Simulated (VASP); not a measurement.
# MgSe (P6_3mc) in VASP: a series of runs

One crystal, MgSe, is run at these levels: PBE; tasks: single point.

Everything below comes from runs of VASP 6.6.1. Logs are shortened: lines on timing, memory, paths and dates and some standing lists are left out, and cuts for length are marked.

## 1. The crystal as given

It takes space group P6_3mc (No. 186, hexagonal). Conventional cell: a = 4.221 Å, b = 4.221 Å, c = 6.817 Å, α = 90.00°, β = 90.00°, γ = 120.00°. Se (site symmetry 3m) is surrounded by 4 Mg at 2.57 to 2.58 Å. Around Mg (site symmetry 3m) lie 4 Se at 2.57 to 2.58 Å.

The cell comes from a database or a generator and needn't be the stable form of this composition.

## 2. Single point, PBE

Input file INCAR:

```
SYSTEM = MgSe
ADDGRID = .TRUE. ; ALGO = Normal
EDIFF = 1E-6 ; ENCUT = 400
GGA = PE ; ISIF = 2
ISMEAR = 0 ; LASPH = .TRUE.
LCHARG = .FALSE. ; LREAL = .FALSE.
LWAVE = .FALSE. ; NELM = 100
PREC = Accurate ; SIGMA = 0.05
```

Input file KPOINTS:

```
k-points
0
G
  3 3 2
  0 0 0
```

Input file POSCAR:

```
MgSe
1.0
    4.2214672133      0.0000000000      0.0000000000
   -2.1107336067      3.6558978480      0.0000000000
    0.0000000000      0.0000000000      6.8167178300
Se Mg
2 2
Direct
    0.3398470000      0.6634940000      0.3794540000
    0.6468560000      0.3328800000      0.8660730000
    0.3043360000      0.6573610000      1.0093390000
    0.6773910000      0.3425870000      0.4912820000
```

Potentials or basis: VASP PAW PBE potentials, release 64 (Se, Mg).

The run is started by

```bash
> cat potpaw_PBE.64/Se/POTCAR potpaw_PBE.64/Mg/POTCAR > POTCAR
> mpirun -np 1 vasp_std > vasp.out
```

OUTCAR:

```text
SYSTEM = MgSe
   EDIFF = 1E-6
   ENCUT = 400
   GGA = PE
   ISIF = 2
   ISMEAR = 0
   LASPH = .TRUE.
   LREAL = .FALSE.
   NELM = 100
   PREC = Accurate

 Found     10 irreducible k-points:

 Following reciprocal coordinates:
            Coordinates               Weight
  0.000000  0.000000  0.000000      1.000000
  0.333333  0.000000  0.000000      2.000000
  0.000000  0.333333  0.000000      2.000000
 -0.333333  0.333333  0.000000      2.000000
  0.333333  0.333333  0.000000      2.000000
  0.000000  0.000000  0.500000      1.000000
   k-points           NKPTS =     10   k-points in BZ     NKDIM =     10   number of bands    NBANDS=     12
   number of dos      NEDOS =    301   number of ions     NIONS =      4
   total plane-waves  NPLWV =  37632
   dimension x,y,z NGX =    28 NGY =   28 NGZ =   48
   dimension x,y,z NGXF=    56 NGYF=   56 NGZF=   96
   ions per type =               2   2
   NGX,Y,Z   is equivalent  to a cutoff of  11.03, 11.03, 11.71 a.u.
   NGXF,Y,Z  is equivalent  to a cutoff of  22.05, 22.05, 23.41 a.u.
 SYSTEM =  MgSe
   PREC   = accura    normal or accurate (medium, high low for compatibility)
   ISTART =      0    job   : 0-new  1-cont  2-samecut
   ICHARG =      2    charge: 1-file 2-atom 10-const
   ISPIN  =      1    spin polarized calculation?
   LNONCOLLINEAR =      F non collinear calculations
   LSORBIT =      F    spin-orbit coupling
   LASPH  =      T    aspherical Exc in radial PAW
   ENCUT  =  400.0 eV  29.40 Ry    5.42 a.u.   6.88  6.88 11.12*2*pi/ulx,y,z
   NELM   =    100;   NELMIN=  2; NELMDL= -5     # of ELM steps
   EDIFF  = 0.1E-05   stopping-criterion for ELM
   LREAL  =      F    real-space projection
   EDIFFG = 0.1E-04   stopping-criterion for IOM
   NSW    =      0    number of steps for IOM
   IBRION =     -1    ionic relax: 0-MD 1-quasi-New 2-CG
   NFREE  =      0    steps in history (QN), initial steepest desc. (CG)
   ISIF   =      2    stress and relaxation
   ISYM   =      2    0-nonsym 1-usesym 2-fastsym
   POTIM  = 0.5000    time-step for ionic-motion
   TEBEG  =    0.0;   TEEND  =   0.0 temperature during run
   PSTRESS=    0.0 pullay stress
   NELECT =      16.0000    total number of electrons
   NUPDOWN=      -1.0000    fix difference up-down
   EMIN   =  10.00;   EMAX   =-10.00  energy-range for DOS
   EFERMI =   0.00;   METHOD = LEGACY
   ISMEAR =     0;   SIGMA  =   0.05  broadening in eV -4-tet -1-fermi 0-gaus
   EFERMI_NEDOS =   21; number of points for ismear=-14 and -15
   IALGO  =     38    algorithm
   IMIX   =      4    mixing-type and parameters
     AMIX     =   0.40;   BMIX     =  1.00
     AMIX_MAG =   1.60;   BMIX_MAG =  1.00
  volume/ion in A,a.u.               =      26.30       177.49
  Fermi-wavevector in a.u.,A,eV,Ry     =   0.873851  1.651338 10.389613  0.763615
  Thomas-Fermi vector in A             =   1.993299
   LORBIT       =      0    0 simple, 1 ext, 2 COOP (PROOUT), +10 PAW based schemes
   GGA     = PE    functional components
   LHFCALC =     F    Hartree Fock is set to
   AEXX    =    0.0000 exact exchange contribution
   IVDW    =     0    specifies the selected vdW correction
   LEPSILON=     F    determine dielectric tensor
   LRPA    =     F    only Hartree local field effects (RPA)
 non-spin polarized calculation
 Gauss-broadening in eV      SIGMA  =   0.05
  energy-cutoff  :      400.00
  volume of cell :      105.20
 maximum number of plane-waves:      1923
   NGX = 13   NGY = 13   NGZ = 23

 number of electron      16.0000000 magnetization

 Free energy of the ion-electron system (eV)
  ---------------------------------------------------
  ext. energy  EPLUGINS =         0.00000000
  ---------------------------------------------------
  free energy    TOTEN  =       -14.87559440 eV

  energy without entropy =      -14.87559440  energy(sigma->0) =      -14.87559440

 E-fermi :   1.1511     XC(G=0):  -8.1606

 val. band max:        0.8977561845   @ k =   0.0000   0.0000   0.0000
 cond. band min:       3.3695581675   @ k =   0.0000   0.0000   0.0000
 fundamental gap:      2.4718019830
 Fermi energy:         1.1510503838

 k-point     1 :       0.0000    0.0000    0.0000
  band No.  band energies     occupation
      1     -10.9687      2.00000
      2     -10.2456      2.00000
      3      -2.5523      2.00000
      4       0.1163      2.00000
      5       0.2215      2.00000
      6       0.7107      2.00000
      7       0.7936      2.00000
      8       0.8978      2.00000
      9       3.3696      0.00000
     10       4.7075      0.00000
     11       7.4320      0.00000
     12       7.6129      0.00000

 k-point     2 :       0.3333    0.0000    0.0000
  band No.  band energies     occupation
      1     -10.6238      2.00000
      2     -10.0681      2.00000
      3      -2.0390      2.00000
      4      -1.6596      2.00000
      5      -1.1642      2.00000
      6      -0.3435      2.00000
      7       0.2315      2.00000
      8       0.5700      2.00000
      9       5.1569      0.00000
     10       5.5326      0.00000
     11       6.0338      0.00000
     12       7.7461      0.00000

 k-point     3 :       0.0000    0.3333    0.0000
  band No.  band energies     occupation
      1     -10.6244      2.00000
      2     -10.0738      2.00000
      3      -1.9737      2.00000
      4      -1.6392      2.00000
      5      -1.1275      2.00000
      6      -0.3950      2.00000
      7       0.2049      2.00000
      8       0.5020      2.00000
      9       5.1097      0.00000
     10       5.5113      0.00000
     11       6.1847      0.00000
     12       7.7259      0.00000

 k-point     4 :      -0.3333    0.3333    0.0000
  band No.  band energies     occupation
      1     -10.6160      2.00000
      2     -10.0794      2.00000
      3      -1.9733      2.00000
      4      -1.6521      2.00000
      5      -1.1803      2.00000
      6      -0.3362      2.00000
      7       0.1498      2.00000
      8       0.5338      2.00000
      9       5.1310      0.00000
     10       5.5595      0.00000
     11       6.3792      0.00000
     12       7.7665      0.00000

 k-point     5 :       0.3333    0.3333    0.0000
  band No.  band energies     occupation
      1     -10.4098      2.00000
      2     -10.0021      2.00000
      3      -1.8688      2.00000
      4      -1.6924      2.00000
      5      -1.3781      2.00000
      6      -0.7790      2.00000
      7      -0.5436      2.00000
      8      -0.5005      2.00000
      9       5.0517      0.00000
     10       7.4029      0.00000
     11       7.5612      0.00000
     12       7.5918      0.00000

 k-point     6 :       0.0000    0.0000    0.5000
  band No.  band energies     occupation
      1     -10.8370      2.00000
      2     -10.4184      2.00000
      3      -1.3927      2.00000
      4      -1.2086      2.00000
      5       0.1933      2.00000
      6       0.2939      2.00000
      7       0.7153      2.00000
      8       0.7930      2.00000
      9       4.7665      0.00000
     10       5.0775      0.00000
     11       7.4418      0.00000
     12       7.5299      0.00000

 [... further k-points ...]

------------------------ aborting loop because EDIFF is reached ----------------------------------------

  FORCE on cell =-STRESS in cart. coord.  units (eV):
  Direction    XX          YY          ZZ          XY          YZ          ZX
  --------------------------------------------------------------------------------------
  -------------------------------------------------------------------------------------
  Total        1.1886542      0.5081120      0.9762165     -0.0931506     -0.0610369      0.0995955
  in kB       18.1022821      7.7381521     14.8670196     -1.4186110     -0.9295446      1.5167619
  external PRESSURE =      13.5691513 kB  Pullay stress =       0.0000000 kB

 VOLUME and BASIS-vectors are now :
 -----------------------------------------------------------------------------
  energy-cutoff  :      400.00
  volume of cell :      105.20
      direct lattice vectors                 reciprocal lattice vectors
     4.221467213  0.000000000  0.000000000     0.236884464  0.136765309  0.000000000
    -2.110733607  3.655897848  0.000000000     0.000000000  0.273530619  0.000000000
     0.000000000  0.000000000  6.816717830     0.000000000  0.000000000  0.146698165

 POSITION                                       TOTAL-FORCE (eV/Angst)
 -----------------------------------------------------------------------------------
      0.03419      2.42567      2.58663        -0.098710      0.229280     -0.048158
      2.02806      1.21698      5.90378        -0.040217     -0.114440      0.500480
     -0.10277      2.40324      0.06366         0.101303      0.120796     -0.630339
      2.13647      1.25246      3.34893         0.037624     -0.235635      0.178017
 -----------------------------------------------------------------------------------
    total drift:                                0.000009     -0.000004     -0.000234

  FREE ENERGIE OF THE ION-ELECTRON SYSTEM (eV)
  ---------------------------------------------------
  free  energy   TOTEN  =       -14.8755943960 eV

  energy  without entropy=      -14.8755943960  energy(sigma->0) =      -14.87559440
```

Run time: 19 s. Hardware: 1 thread of Intel Xeon Platinum 8259CL at 2.50GHz (Skylake/Cascade Lake), shared host; peak memory 0.25 GiB.

The run converged, but some of its settings lie outside the range that counts as converged, so its numbers aren't taken as properties of the crystal.

What came out:

- Free energy: -14.8756 eV
- Pressure: 1.4 GPa
- Largest force: 0.650 eV/Å
- Band gap on the k mesh: 2.47 eV, direct

Caveat: the k mesh is coarse (spacing up to 0.57 Å⁻¹), so the values aren't converged.

## 3. Single point, PBE

Input file INCAR:

```
SYSTEM = MgSe
ADDGRID = .FALSE. ; ALGO = Normal
EDIFF = 1E-6 ; ENCUT = 400
GGA = PE ; ISIF = 2
ISMEAR = 0 ; LASPH = .FALSE.
LCHARG = .FALSE. ; LREAL = .FALSE.
LWAVE = .FALSE. ; NELM = 100
PREC = Accurate ; SIGMA = 0.05
```

KPOINTS is that of step 2.

Input file POSCAR:

```
MgSe
1.0
    4.2214672133      0.0000000000      0.0000000000
   -2.1107336067      3.6558978480      0.0000000000
    0.0000000000      0.0000000000      6.8167178300
Se Mg
2 2
Direct
    0.3333333333      0.6666666667      0.3766877600
    0.6666666667      0.3333333333      0.8766877600
    0.3333333333      0.6666666667      0.9983122400
    0.6666666667      0.3333333333      0.4983122400
```

Potentials or basis: VASP PAW PBE potentials, release 64 (Se, Mg).

The run is started by

```bash
> cat potpaw_PBE.64/Se/POTCAR potpaw_PBE.64/Mg/POTCAR > POTCAR
> mpirun -np 1 vasp_std > vasp.out
```

Wall time 5.9 s (1 thread of Intel Xeon Platinum 8259CL at 2.50GHz (Skylake/Cascade Lake), shared host); peak memory 0.18 GiB.

These settings aren't checked as converged: the numbers below hold their error.

What came out:

| Item | Value |
| --- | --- |
| Free energy | -14.9335 eV |
| Pressure | 1.3 GPa |
| Largest force | 0.017 eV/Å |
| Band gap on the k mesh | 2.65 eV, direct |

Caveat: the k mesh is coarse (spacing up to 0.57 Å⁻¹), so the values aren't converged.

## 4. Single point, PBE

INCAR is that of step 3.

KPOINTS is that of step 3.

Input file POSCAR:

```
MgSe
1.0
    4.2214672133      0.0000000000      0.0000000000
   -2.1107336067      3.6558978480      0.0000000000
    0.0000000000      0.0000000000      6.8167178300
Se Mg
2 2
Direct
    0.3398470000      0.6634940000      0.3794540000
    0.6468560000      0.3328800000      0.8660730000
    0.3043360000      0.6573610000      1.0093390000
    0.6773910000      0.3425870000      0.4912820000
```

The run is started by

```bash
> cat potpaw_PBE.64/Se/POTCAR potpaw_PBE.64/Mg/POTCAR > POTCAR
> mpirun -np 1 vasp_std > vasp.out
```

Wall time 8 s (1 thread of Intel Xeon Platinum 8259CL at 2.50GHz (Skylake/Cascade Lake), shared host); peak memory 0.18 GiB.

The run converged, but some of its settings lie outside the range that counts as converged, so its numbers aren't taken as properties of the crystal.

What came out:

* Free energy: -14.8746 eV
* Pressure: 1.4 GPa
* Largest force: 0.650 eV/Å
* Band gap on the k mesh: 2.47 eV, direct

Caveat: the k mesh is coarse (spacing up to 0.57 Å⁻¹), so the values aren't converged.

## 5. The reference run

An earlier run on the cell as given: functional PBE; potentials or basis VASP PAW PBE potentials, release 64 (Se, Mg); cutoff 520 eV; k mesh 7 × 7 × 4; occupations fermi-dirac, width 0.05 eV; no spin polarisation.

- Pressure: 1.1 GPa
- Largest force: 0.010 eV/Å
- Band gap on the k mesh: 2.66 eV, direct
